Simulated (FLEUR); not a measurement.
# NbRu (P4/mmm) in FLEUR: notebook

Runs on NbRu. Level: SCAN. Tasks: band structure, equation of state.

Program: FLEUR MaX-R8.1 (later development tree). These are calculated values, not measurements. Logs are shortened: lines on timing, memory, paths and dates and some standing lists are left out, and cuts for length are marked.

### 1 Starting point

It takes space group P4/mmm (No. 123, tetragonal). The conventional cell has a = 3.000 Å, b = 3.000 Å, c = 3.380 Å, α = 90.00°, β = 90.00°, γ = 90.00°. Ru (site symmetry 4/mmm) is surrounded by 8 Nb at 2.71 Å and 4 Ru at 3.00 Å. Around Nb (site symmetry 4/mmm) lie 8 Ru at 2.71 Å and 4 Nb at 3.00 Å.

### 2 Band structure, SCAN

Contents of inp.xml:

```xml
<?xml version="1.0" encoding="UTF-8" standalone="no"?>
<fleurInput fleurInputVersion="0.39">
   <comment>
      NbRu                                                                                                
   </comment>
   <calculationSetup>
      <cutoffs Kmax="4.14" Gmax="12.8" GmaxXC="12.8" numbands="0"/>
      <scfLoop itmax="80" minDistance="0.0001" maxIterBroyd="30" imix="Anderson" alpha="0.05" precondParam="0.0" spinf="2.0" sdNocoIR="T"/>
      <coreElectrons ctail="F" frcor="F" kcrel="0" coretail_lmax="0"/>
      <xcFunctional name="LibXC" relativisticCorrections="F">
         <LibXCName exchange="mgga_x_scan" correlation="mgga_c_scan"/>
         <AuxGGA exchange="117" correlation="130"/>
      </xcFunctional>
      <magnetism jspins="1"/>
      <soc l_soc="F" theta="0.0" phi="0.0" spav="F"/>
      <expertModes spex="0" secvar="F"/>
      <geometryOptimization l_f="F" forcealpha="1.0" forcemix="BFGS" epsdisp="0.00001" epsforce="0.00001"/>
      <ldaU l_linMix="F" mixParam="0.05" spinf="1.0"/>
   </calculationSetup>
   <cell>
      <bzIntegration valenceElectrons="29.0" mode="hist" fermiSmearingEnergy="0.00183747">
         <kPointListSelection listName="default-1"/>
         <!-- k-points included here -->
         <xi:include xmlns:xi="http://www.w3.org/2001/XInclude" href="kpts.xml"> </xi:include>
[... 37 lines left out ...]
            <stateOccupation state="(4d5/2)" spinUp="1.200000" spinDown="1.200000"/>
         </electronConfig>
         <energyParameters s="5" p="5" d="4" f="4"/>
         <lo type="SCLO" l="0" n="4" eDeriv="0"/>
         <lo type="SCLO" l="1" n="4" eDeriv="0"/>
         <lo type="SCLO" l="1" n="4" eDeriv="1"/>
         <lo type="SCLO" l="2" n="4" eDeriv="2"/>
         <lo type="SCLO" l="3" n="4" eDeriv="2"/>
      </species>
   </atomSpecies>
   <atomGroups>
      <atomGroup species="Ruthenium (Ru)">
         <relPos label="                   1">1.000/2.000 1.000/2.000 1.000/2.000</relPos>
         <force calculate="T" relaxXYZ="TTT"/>
      </atomGroup>
      <atomGroup species="Niobium (Nb)">
         <relPos label="                   2">.0000000000 .0000000000 .0000000000</relPos>
         <force calculate="T" relaxXYZ="TTT"/>
      </atomGroup>
   </atomGroups>
   <output dos="F" band="F" slice="F">
      <checks vchk="F" cdinf="F"/>
      <bandDOS minEnergy="-.5*Htr" maxEnergy="0.5*Htr" sigma="0.015" storeEVData="T"/>
      <vacuumDOS vacdos="F" integ="F" star="F" nstars="0" locx1="0.0" locy1="0.0" locx2="0.0" locy2="0.0" nstm="0" tworkf="0.0"/>
      <unfoldingBand unfoldBand="F" supercellX="1" supercellY="1" supercellZ="1"/>
      <plotting iplot="0" polar="F">
         <plot TwoD="T" vec1="  1.0  0.0  0.0" vec2="  0.0  1.0  0.0" vec3="  0.0  0.0  1.0" zero="  0.0  0.0  0.0" file="plot"/>
      </plotting>
      <chargeDensitySlicing numkpt="0" minEigenval="0.0" maxEigenval="0.0" nnne="0" pallst="F"/>
      <specialOutput eonly="F"/>
      <moessbauerParams electricFieldGradient="T" isomerShift="T" coreHyperfine="T" valenceHyperfine="T"/>
      <magneticCircularDichroism mcd="F" energyLo="-10.0" energyUp="0.0"/>
   </output>
  <!-- We include the file relax.xml here to enable relaxations (see documentation) -->
  <xi:include xmlns:xi="http://www.w3.org/2001/XInclude" href="relax.xml"> <xi:fallback/> </xi:include>
</fleurInput>
```

Contents of crystal.txt:

```
NbRu
&input cartesian=F /
3.0000000000  0.0000000000  0.0000000000
0.0000000000  3.0000000000  0.0000000000
0.0000000000  0.0000000000  3.3800000000
1.8897261246
1.0 1.0 1.0

2
44 0.5000000000  0.5000000000  0.5000000000
41 0.0000000000  0.0000000000  0.0000000000

&kpt div1=9 div2=9 div3=8 gamma=T /
```

Contents of inp.xml (bands):

```
<?xml version="1.0" encoding="UTF-8" standalone="no"?>
<fleurInput fleurInputVersion="0.39">
   <comment>
      NbRu                                                                                                
   </comment>
   <calculationSetup>
      <cutoffs Kmax="4.14" Gmax="12.8" GmaxXC="12.8" numbands="0"/>
      <scfLoop itmax="80" minDistance="0.0001" maxIterBroyd="30" imix="Anderson" alpha="0.05" precondParam="0.0" spinf="2.0" sdNocoIR="T"/>
      <coreElectrons ctail="F" frcor="F" kcrel="0" coretail_lmax="0"/>
      <xcFunctional name="LibXC" relativisticCorrections="F">
         <LibXCName exchange="mgga_x_scan" correlation="mgga_c_scan"/>
         <AuxGGA exchange="117" correlation="130"/>
      </xcFunctional>
      <magnetism jspins="1"/>
      <soc l_soc="F" theta="0.0" phi="0.0" spav="F"/>
      <expertModes spex="0" secvar="F"/>
      <geometryOptimization l_f="F" forcealpha="1.0" forcemix="BFGS" epsdisp="0.00001" epsforce="0.00001"/>
      <ldaU l_linMix="F" mixParam="0.05" spinf="1.0"/>
   </calculationSetup>
   <cell>
      <bzIntegration valenceElectrons="29.0" mode="hist" fermiSmearingEnergy="0.00183747">
         <kPointListSelection listName="path-1"/>
         <!-- k-points included here -->
         <xi:include xmlns:xi="http://www.w3.org/2001/XInclude" href="kpts.xml"> </xi:include>
      </bzIntegration>
[... 37 lines left out ...]
         </electronConfig>
         <energyParameters s="5" p="5" d="4" f="4"/>
         <lo type="SCLO" l="0" n="4" eDeriv="0"/>
         <lo type="SCLO" l="1" n="4" eDeriv="0"/>
         <lo type="SCLO" l="1" n="4" eDeriv="1"/>
         <lo type="SCLO" l="2" n="4" eDeriv="2"/>
         <lo type="SCLO" l="3" n="4" eDeriv="2"/>
      </species>
   </atomSpecies>
   <atomGroups>
      <atomGroup species="Ruthenium (Ru)">
         <relPos label="                   1">1.000/2.000 1.000/2.000 1.000/2.000</relPos>
         <force calculate="T" relaxXYZ="TTT"/>
      </atomGroup>
      <atomGroup species="Niobium (Nb)">
         <relPos label="                   2">.0000000000 .0000000000 .0000000000</relPos>
         <force calculate="T" relaxXYZ="TTT"/>
      </atomGroup>
   </atomGroups>
   <output dos="F" band="T" slice="F">
      <checks vchk="F" cdinf="F"/>
      <bandDOS minEnergy="-.5*Htr" maxEnergy="0.5*Htr" sigma="0.015" storeEVData="T"/>
      <vacuumDOS vacdos="F" integ="F" star="F" nstars="0" locx1="0.0" locy1="0.0" locx2="0.0" locy2="0.0" nstm="0" tworkf="0.0"/>
      <unfoldingBand unfoldBand="F" supercellX="1" supercellY="1" supercellZ="1"/>
      <plotting iplot="0" polar="F">
         <plot TwoD="T" vec1="  1.0  0.0  0.0" vec2="  0.0  1.0  0.0" vec3="  0.0  0.0  1.0" zero="  0.0  0.0  0.0" file="plot"/>
      </plotting>
      <chargeDensitySlicing numkpt="0" minEigenval="0.0" maxEigenval="0.0" nnne="0" pallst="F"/>
      <specialOutput eonly="F"/>
      <moessbauerParams electricFieldGradient="T" isomerShift="T" coreHyperfine="T" valenceHyperfine="T"/>
      <magneticCircularDichroism mcd="F" energyLo="-10.0" energyUp="0.0"/>
   </output>
  <!-- We include the file relax.xml here to enable relaxations (see documentation) -->
  <xi:include xmlns:xi="http://www.w3.org/2001/XInclude" href="relax.xml"> <xi:fallback/> </xi:include>
</fleurInput>
```

Potentials or basis: all-electron, FLAPW.

Started as:

```console
inpgen -f crystal.txt -profile fastHighL
# inp.xml edited to the form shown
fleur_MPI
fleur_MPI   # second run, on inp.xml (bands)
```

The program printed:

```text
Welcome to FLEUR        (www.flapw.de)
      MaX-Release 8.1          (www.max-centre.eu)
 func_ids         267         263         267         263
 MetaGGA potential functional detected - V_tau will be computed
 Auxiliary Potential for radial basis: exchange=         117  correlation=         130
The functional 'SCAN exchange of Sun, Ruzsinszky, and Perdew' is an exchange functional, it belongs to the 'MGGA' family and is defined in the reference(s):
[1] J. Sun, A. Ruzsinszky, and J. P. Perdew.,  Phys. Rev. Lett. 115, 036402 (2015)
The functional 'SCAN correlation of Sun, Ruzsinszky, and Perdew' is a correlation functional, it belongs to the 'MGGA' family and is defined in the reference(s):
[1] J. Sun, A. Ruzsinszky, and J. P. Perdew.,  Phys. Rev. Lett. 115, 036402 (2015)
 Using same functional for VXC and EXC

 ========== k-point set info ==========
 Selected k-point list: default-1
 k-point list type: mesh
 9 x 9 x 8
 Number of k points: 75

 ------------Calculation Setup---------------------------
 Number of MPI-tasks      :            1
 Number of PE/node        :            1
 Number of OMP-threads    :            1
 Most efficient MPI parallelization for:
           1           3           5          15          25          75
 Additional eigenvalue parallelization possible
 Number of basis functions:          331
 Approximate size of matrices (H+S) per k-point:         0.002 GB
 --------------------------------------------------------
The functional 'Hammer, Hansen, and Norskov' is an exchange functional, it belongs to the 'GGA' family and is defined in the reference(s):
[... 6 lines left out ...]
 Reset of history
 Reset of history
 Iteration:     1   Distance:      33.78571203 me/bohr^3
The functional 'Hammer, Hansen, and Norskov' is an exchange functional, it belongs to the 'GGA' family and is defined in the reference(s):
[1] B. Hammer, L. B. Hansen, and J. K. Nørskov.,  Phys. Rev. B 59, 7413 (1999)
The functional 'Perdew, Burke & Ernzerhof' is a correlation functional, it belongs to the 'GGA' family and is defined in the reference(s):
[1] J. P. Perdew, K. Burke, and M. Ernzerhof.,  Phys. Rev. Lett. 77, 3865 (1996)
[2] J. P. Perdew, K. Burke, and M. Ernzerhof.,  Phys. Rev. Lett. 78, 1396 (1997)
 Using same functional for VXC and EXC
 Iteration:     2   Distance:      31.88374235 me/bohr^3
The functional 'Hammer, Hansen, and Norskov' is an exchange functional, it belongs to the 'GGA' family and is defined in the reference(s):
[1] B. Hammer, L. B. Hansen, and J. K. Nørskov.,  Phys. Rev. B 59, 7413 (1999)
The functional 'Perdew, Burke & Ernzerhof' is a correlation functional, it belongs to the 'GGA' family and is defined in the reference(s):
[1] J. P. Perdew, K. Burke, and M. Ernzerhof.,  Phys. Rev. Lett. 77, 3865 (1996)
[2] J. P. Perdew, K. Burke, and M. Ernzerhof.,  Phys. Rev. Lett. 78, 1396 (1997)
 Using same functional for VXC and EXC
 Iteration:     3   Distance:      30.21580050 me/bohr^3
The functional 'Hammer, Hansen, and Norskov' is an exchange functional, it belongs to the 'GGA' family and is defined in the reference(s):
[1] B. Hammer, L. B. Hansen, and J. K. Nørskov.,  Phys. Rev. B 59, 7413 (1999)
The functional 'Perdew, Burke & Ernzerhof' is a correlation functional, it belongs to the 'GGA' family and is defined in the reference(s):
[1] J. P. Perdew, K. Burke, and M. Ernzerhof.,  Phys. Rev. Lett. 77, 3865 (1996)
[2] J. P. Perdew, K. Burke, and M. Ernzerhof.,  Phys. Rev. Lett. 78, 1396 (1997)
 Using same functional for VXC and EXC
 Iteration:     4   Distance:      14.59254479 me/bohr^3
The functional 'Hammer, Hansen, and Norskov' is an exchange functional, it belongs to the 'GGA' family and is defined in the reference(s):
[1] B. Hammer, L. B. Hansen, and J. K. Nørskov.,  Phys. Rev. B 59, 7413 (1999)
The functional 'Perdew, Burke & Ernzerhof' is a correlation functional, it belongs to the 'GGA' family and is defined in the reference(s):
[1] J. P. Perdew, K. Burke, and M. Ernzerhof.,  Phys. Rev. Lett. 77, 3865 (1996)
[2] J. P. Perdew, K. Burke, and M. Ernzerhof.,  Phys. Rev. Lett. 78, 1396 (1997)
 Using same functional for VXC and EXC
 Iteration:     5   Distance:       8.03926585 me/bohr^3
The functional 'Hammer, Hansen, and Norskov' is an exchange functional, it belongs to the 'GGA' family and is defined in the reference(s):
[1] B. Hammer, L. B. Hansen, and J. K. Nørskov.,  Phys. Rev. B 59, 7413 (1999)
The functional 'Perdew, Burke & Ernzerhof' is a correlation functional, it belongs to the 'GGA' family and is defined in the reference(s):
[1] J. P. Perdew, K. Burke, and M. Ernzerhof.,  Phys. Rev. Lett. 77, 3865 (1996)
[2] J. P. Perdew, K. Burke, and M. Ernzerhof.,  Phys. Rev. Lett. 78, 1396 (1997)
 Using same functional for VXC and EXC
 Iteration:     6   Distance:       6.29826998 me/bohr^3
The functional 'Hammer, Hansen, and Norskov' is an exchange functional, it belongs to the 'GGA' family and is defined in the reference(s):
[1] B. Hammer, L. B. Hansen, and J. K. Nørskov.,  Phys. Rev. B 59, 7413 (1999)
The functional 'Perdew, Burke & Ernzerhof' is a correlation functional, it belongs to the 'GGA' family and is defined in the reference(s):
[1] J. P. Perdew, K. Burke, and M. Ernzerhof.,  Phys. Rev. Lett. 77, 3865 (1996)
[2] J. P. Perdew, K. Burke, and M. Ernzerhof.,  Phys. Rev. Lett. 78, 1396 (1997)
 Using same functional for VXC and EXC
[... 61 lines left out ...]
[2] J. P. Perdew, K. Burke, and M. Ernzerhof.,  Phys. Rev. Lett. 78, 1396 (1997)
 Using same functional for VXC and EXC
 Iteration:    16   Distance:       0.00189151 me/bohr^3
The functional 'Hammer, Hansen, and Norskov' is an exchange functional, it belongs to the 'GGA' family and is defined in the reference(s):
[1] B. Hammer, L. B. Hansen, and J. K. Nørskov.,  Phys. Rev. B 59, 7413 (1999)
The functional 'Perdew, Burke & Ernzerhof' is a correlation functional, it belongs to the 'GGA' family and is defined in the reference(s):
[1] J. P. Perdew, K. Burke, and M. Ernzerhof.,  Phys. Rev. Lett. 77, 3865 (1996)
[2] J. P. Perdew, K. Burke, and M. Ernzerhof.,  Phys. Rev. Lett. 78, 1396 (1997)
 Using same functional for VXC and EXC
 Iteration:    17   Distance:       0.00041632 me/bohr^3
The functional 'Hammer, Hansen, and Norskov' is an exchange functional, it belongs to the 'GGA' family and is defined in the reference(s):
[1] B. Hammer, L. B. Hansen, and J. K. Nørskov.,  Phys. Rev. B 59, 7413 (1999)
The functional 'Perdew, Burke & Ernzerhof' is a correlation functional, it belongs to the 'GGA' family and is defined in the reference(s):
[1] J. P. Perdew, K. Burke, and M. Ernzerhof.,  Phys. Rev. Lett. 77, 3865 (1996)
[2] J. P. Perdew, K. Burke, and M. Ernzerhof.,  Phys. Rev. Lett. 78, 1396 (1997)
 Using same functional for VXC and EXC
 Iteration:    18   Distance:       0.00018789 me/bohr^3
The functional 'Hammer, Hansen, and Norskov' is an exchange functional, it belongs to the 'GGA' family and is defined in the reference(s):
[1] B. Hammer, L. B. Hansen, and J. K. Nørskov.,  Phys. Rev. B 59, 7413 (1999)
The functional 'Perdew, Burke & Ernzerhof' is a correlation functional, it belongs to the 'GGA' family and is defined in the reference(s):
[1] J. P. Perdew, K. Burke, and M. Ernzerhof.,  Phys. Rev. Lett. 77, 3865 (1996)
[2] J. P. Perdew, K. Burke, and M. Ernzerhof.,  Phys. Rev. Lett. 78, 1396 (1997)
 Using same functional for VXC and EXC
 Iteration:    19   Distance:       0.00014578 me/bohr^3
The functional 'Hammer, Hansen, and Norskov' is an exchange functional, it belongs to the 'GGA' family and is defined in the reference(s):
[1] B. Hammer, L. B. Hansen, and J. K. Nørskov.,  Phys. Rev. B 59, 7413 (1999)
The functional 'Perdew, Burke & Ernzerhof' is a correlation functional, it belongs to the 'GGA' family and is defined in the reference(s):
[1] J. P. Perdew, K. Burke, and M. Ernzerhof.,  Phys. Rev. Lett. 77, 3865 (1996)
[2] J. P. Perdew, K. Burke, and M. Ernzerhof.,  Phys. Rev. Lett. 78, 1396 (1997)
 Using same functional for VXC and EXC
 Iteration:    20   Distance:       0.00003500 me/bohr^3

 ********************************************************************
 Run finished successfully
 Stop message:
   all done
 ********************************************************************
```

It took 76 s on 1 thread of Arm Neoverse V1, shared host; peak memory 0.08 GiB.

Results:

```yaml
Free_energy: -227306.8249 eV
Band_gap_along_the_path: none (metal or under the smearing width)
Valence_electrons_inside_the_program's_atomic_spheres: Ru 14.40; Nb 10.59 (radii Ru 2.37, Nb 2.37 bohr)
```

Levels at the corners of the path, in eV from the Fermi level:
```tsv
point	band 13	band 14	band 15	band 16	band 17	band 18
Γ	-2.60	-1.52	0.36	1.97	4.09	4.19
X	-2.16	-2.13	-1.33	-1.03	0.34	2.07
M	0.69	1.47	1.95	1.95	3.09	4.55
Γ	-2.60	-1.52	0.36	1.97	4.09	4.19
Z	-1.91	-1.91	-0.85	0.12	0.62	0.62
R	-0.90	0.88	0.89	0.90	1.04	3.96
A	-2.78	-2.78	-0.22	0.73	3.55	4.67
Z	-1.91	-1.91	-0.85	0.12	0.62	0.62
X	-2.16	-2.13	-1.33	-1.03	0.34	2.07
R	-0.90	0.88	0.89	0.90	1.04	3.96
M	0.69	1.47	1.95	1.95	3.09	4.55
A	-2.78	-2.78	-0.22	0.73	3.55	4.67
```

Core levels (eV from the Fermi level):
```csv
atom,levels
1 Ru,"1s1/2 -21924.3, 2s1/2 -3148.9, 2p1/2 -2908.9, 2p3/2 -2778.0, 3s1/2 -551.9, 3p1/2 -458.9, 3p3/2 -436.7, 3d3/2 -272.2, 3d5/2 -267.9"
2 Nb,"1s1/2 -18798.2, 2s1/2 -2626.6, 2p1/2 -2409.7, 2p3/2 -2314.0, 3s1/2 -436.0, 3p1/2 -354.4, 3p3/2 -338.8, 3d3/2 -195.0, 3d5/2 -192.1"
```

Caveat: the meta-GGA is that of a development version, with a GGA for the radial functions and cores and without core tails.

(Part 1 of 2 ends here.)
